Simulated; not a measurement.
The system is TiTeSe.

```
Te Se Ti
1.0
     3.68513    0.00000    0.00000
    -1.84256    3.19141    0.00000
     0.00000    0.00000    6.63475
Te Se Ti
1 1 1
Direct
  0.66667 0.33333 0.25167
  0.33333 0.66667 0.76962
  0.00000 0.00000 0.97872
```

The cell comes from a database or a generator and needn't be the stable form of this composition.

Base run:

- Program: an electronic-structure code
- Functional: PBEsol
- Potentials or basis: built-in PAW
- Cutoff: 420 eV
- Density cutoff: 1680 eV
- k mesh: 8 × 8 × 4
- Occupations: fermi-dirac, width 0.05 eV
- Spin: no spin polarisation
- Hubbard terms: Ti d U = 6 eV

Its results: band gap on the k mesh 0.40 eV, indirect (least direct gap 0.70 eV); pressure 3.1 GPa; largest force 0.613 eV/Å.

Q: The run is repeated on the same cell with these changes: hubbard terms from Ti d U = 6 eV to Ti d U = 1 eV. What comes out?

A: Band gap on the k mesh none (metal or under the smearing width); pressure -2.0 GPa; largest force 0.037 eV/Å.

Caveats: this functional lacks dispersion, which binds the layers, so the pressure and a relaxed spacing across them are unreliable; the PAW data sets come from PBE, with cores solved anew for the run's functional, which leaves a small shift of forces and pressure; spin-orbit coupling is left out, which moves the levels of the heavy elements (some runs); U without spin polarisation on a metal has little footing (some runs).

Not every run made on this cell is shown here.

Of two timed runs behind this (PBEsol+U band structure; inputs of 3 atoms), the shorter needed 15 s of wall time and the longer 16 s, on 2 threads of Arm Neoverse V1. Launch command: `dft run input.yaml --threads 2 --pin off --max-ram 5632MiB --backend cpu --events-out ev --progress --plain --runs-dir out`. The hosts were shared with other jobs. The program was a development build.
